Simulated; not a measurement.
Input, command and steps of a relaxation.

```yaml
crystal:
  lattice:
    - [3.2105507242, 0.0, 0.0]
    - [-1.6052753621, 2.7804184873, 0.0]
    - [0.0, 0.0, 12.4143191337]
  atoms:
    - { symbol: Mo, position: [0.3333333333, 0.6666666667, 0.0509662368] }
    - { symbol: Mo, position: [0.6666666667, 0.3333333333, 0.5509015453] }
    - { symbol: Se, position: [0.3333333333, 0.6666666667, 0.6877063513] }
    - { symbol: Se, position: [0.3333333333, 0.6666666667, 0.4140975851] }
    - { symbol: S, position: [0.6666666667, 0.3333333333, -0.0735764724] }
    - { symbol: S, position: [0.6666666667, 0.3333333333, 0.1755087539] }
basis:
  ecutwfc: 420
kpoints:
  mp_grid: { grid: [12, 12, 4] }
hamiltonian:
  xc: pbe
scf:
  occupations: { method: gaussian, width: 0.02 }
output:
  forces: true
  stress: true
  eigenvalues: true
relax:
  adjacent_minimum: "off"
  f_tol: 0.005
  max_steps: 50
  cell: { stress_tol: 0.05 }
```

```bash
dft run input.yaml --threads 2 --pin off --max-ram 5120MiB --backend cpu --events-out ev --progress --plain --runs-dir out
```

Level of theory: DFT PBE, scalar-relativistic, plane waves, PAW.

Of 13 frames 10 are shown, positions in Å and forces in eV/Å; the SCF threshold varies from step to step. Steps run on the plane waves of an earlier cell, with a Pulay correction in the pressure. The basis is chosen afresh for the last frame, the zero of the energies, and at times for earlier ones too; energy and pressure step there, also at an unchanged geometry.

```xyz
6
Lattice="3.2106 0.0000 0.0000 -1.6053 2.7804 0.0000 0.0000 0.0000 12.4143" Properties=species:S:1:pos:R:3:forces:R:3 pbc="T T T" step=1 free_energy_over_end_meV_per_atom=27.95 pressure_GPa=4.07
Mo    0.0000    1.8536    0.6327    0.0000    0.0000   -0.0004
Mo    1.6053    0.9268    6.8391    0.0000    0.0000    0.0004
Se    0.0000    1.8536    8.5374    0.0000    0.0000   -0.0013
Se    0.0000    1.8536    5.1407    0.0000    0.0000    0.0020
S     1.6053    0.9268   -0.9134    0.0000    0.0000    0.0031
S     1.6053    0.9268    2.1788    0.0000    0.0000   -0.0038
6
Lattice="3.3071 0.0000 0.0000 -1.6535 2.8640 0.0000 0.0000 0.0000 13.0170" Properties=species:S:1:pos:R:3:forces:R:3 pbc="T T T" step=2 free_energy_over_end_meV_per_atom=16.88 pressure_GPa=-0.40
Mo    0.0000    1.9093    0.6630    0.0000    0.0000   -0.0001
Mo    1.6535    0.9547    7.1715    0.0000    0.0000    0.0002
Se    0.0000    1.9093    8.8282    0.0000    0.0000    0.2280
Se    0.0000    1.9093    5.5147    0.0000    0.0000   -0.2281
S     1.6535    0.9547   -0.8349    0.0000    0.0000   -0.4630
S     1.6535    0.9547    2.1609    0.0000    0.0000    0.4630
6
Lattice="3.2553 0.0000 0.0000 -1.6276 2.8191 0.0000 0.0000 0.0000 13.6245" Properties=species:S:1:pos:R:3:forces:R:3 pbc="T T T" step=4 free_energy_over_end_meV_per_atom=2.82 pressure_GPa=0.38
Mo    0.0000    1.8794    0.6933    0.0000    0.0000    0.0001
Mo    1.6276    0.9397    7.5069    0.0000    0.0000    0.0000
Se    0.0000    1.8794    9.1906    0.0000    0.0000    0.1196
Se    0.0000    1.8794    5.8232    0.0000    0.0000   -0.1198
S     1.6276    0.9397   -0.8441    0.0000    0.0000   -0.0379
S     1.6276    0.9397    2.2306    0.0000    0.0000    0.0381
6
Lattice="3.2550 0.0000 0.0000 -1.6275 2.8189 0.0000 0.0000 0.0000 14.1074" Properties=species:S:1:pos:R:3:forces:R:3 pbc="T T T" step=5 free_energy_over_end_meV_per_atom=2.20 pressure_GPa=-0.46
Mo    0.0000    1.8793    0.7179    0.0000    0.0000    0.0001
Mo    1.6275    0.9396    7.7729    0.0000    0.0000    0.0000
Se    0.0000    1.8793    9.4751    0.0000    0.0000   -0.1647
Se    0.0000    1.8793    6.0707    0.0000    0.0000    0.1646
S     1.6275    0.9396   -0.8190    0.0000    0.0000   -0.0577
S     1.6275    0.9396    2.2548    0.0000    0.0000    0.0578
6
Lattice="3.2510 0.0000 0.0000 -1.6255 2.8155 0.0000 0.0000 0.0000 14.0703" Properties=species:S:1:pos:R:3:forces:R:3 pbc="T T T" step=6 free_energy_over_end_meV_per_atom=1.82 pressure_GPa=0.01
Mo    0.0000    1.8770    0.7163    0.0000    0.0000    0.0000
Mo    1.6255    0.9385    7.7521    0.0000    0.0000    0.0000
Se    0.0000    1.8770    9.4453    0.0000    0.0000    0.0021
Se    0.0000    1.8770    6.0590    0.0000    0.0000   -0.0021
S     1.6255    0.9385   -0.8249    0.0000    0.0000   -0.0009
S     1.6255    0.9385    2.2575    0.0000    0.0000    0.0010
6
Lattice="3.2511 0.0000 0.0000 -1.6255 2.8155 0.0000 0.0000 0.0000 14.2520" Properties=species:S:1:pos:R:3:forces:R:3 pbc="T T T" step=8 free_energy_over_end_meV_per_atom=0.45 pressure_GPa=0.02
Mo    0.0000    1.8770    0.7258    0.0000    0.0000   -0.0001
Mo    1.6255    0.9385    7.8521    0.0000    0.0000    0.0001
Se    0.0000    1.8770    9.5455    0.0000    0.0000   -0.0011
Se    0.0000    1.8770    6.1587    0.0000    0.0000    0.0011
S     1.6255    0.9385   -0.8164    0.0000    0.0000    0.0134
S     1.6255    0.9385    2.2679    0.0000    0.0000   -0.0134
6
Lattice="3.2503 0.0000 0.0000 -1.6251 2.8148 0.0000 0.0000 0.0000 14.6482" Properties=species:S:1:pos:R:3:forces:R:3 pbc="T T T" step=9 free_energy_over_end_meV_per_atom=0.19 pressure_GPa=0.16
Mo    0.0000    1.8765    0.7455    0.0000    0.0000    0.0002
Mo    1.6251    0.9383    8.0708    0.0000    0.0000   -0.0003
Se    0.0000    1.8765    9.7628    0.0000    0.0000    0.0299
Se    0.0000    1.8765    6.3787    0.0000    0.0000   -0.0297
S     1.6251    0.9383   -0.7946    0.0000    0.0000   -0.0314
S     1.6251    0.9383    2.2856    0.0000    0.0000    0.0312
6
Lattice="3.2505 0.0000 0.0000 -1.6253 2.8150 0.0000 0.0000 0.0000 14.7034" Properties=species:S:1:pos:R:3:forces:R:3 pbc="T T T" step=10 free_energy_over_end_meV_per_atom=0.16 pressure_GPa=0.00
Mo    0.0000    1.8767    0.7485    0.0000    0.0000    0.0000
Mo    1.6253    0.9383    8.1010    0.0000    0.0000    0.0000
Se    0.0000    1.8767    9.7949    0.0000    0.0000   -0.0008
Se    0.0000    1.8767    6.4072    0.0000    0.0000    0.0008
S     1.6253    0.9383   -0.7935    0.0000    0.0000    0.0043
S     1.6253    0.9383    2.2905    0.0000    0.0000   -0.0044
6
Lattice="3.2502 0.0000 0.0000 -1.6251 2.8147 0.0000 0.0000 0.0000 14.9476" Properties=species:S:1:pos:R:3:forces:R:3 pbc="T T T" step=12 free_energy_over_end_meV_per_atom=0.17 pressure_GPa=0.01
Mo    0.0000    1.8765    0.7612    0.0000    0.0000    0.0000
Mo    1.6251    0.9382    8.2353    0.0000    0.0000    0.0000
Se    0.0000    1.8765    9.9293    0.0000    0.0000    0.0009
Se    0.0000    1.8765    6.5414    0.0000    0.0000   -0.0008
S     1.6251    0.9382   -0.7806    0.0000    0.0000   -0.0021
S     1.6251    0.9382    2.3030    0.0000    0.0000    0.0021
6
Lattice="3.2502 0.0000 0.0000 -1.6251 2.8147 0.0000 0.0000 0.0000 14.9476" Properties=species:S:1:pos:R:3:forces:R:3 pbc="T T T" step=13 free_energy_over_end_meV_per_atom=0.00 pressure_GPa=0.01
Mo    0.0000    1.8765    0.7612    0.0000    0.0000    0.0000
Mo    1.6251    0.9382    8.2353    0.0000    0.0000    0.0000
Se    0.0000    1.8765    9.9293    0.0000    0.0000    0.0007
Se    0.0000    1.8765    6.5414    0.0000    0.0000   -0.0007
S     1.6251    0.9382   -0.7806    0.0000    0.0000   -0.0021
S     1.6251    0.9382    2.3030    0.0000    0.0000    0.0021
```

It took 4.7 min on 2 threads of Arm Neoverse V2 (shared host), peak memory 0.6 GiB.

The cell holds layers, and where no dispersion correction was added their binding is poorly described.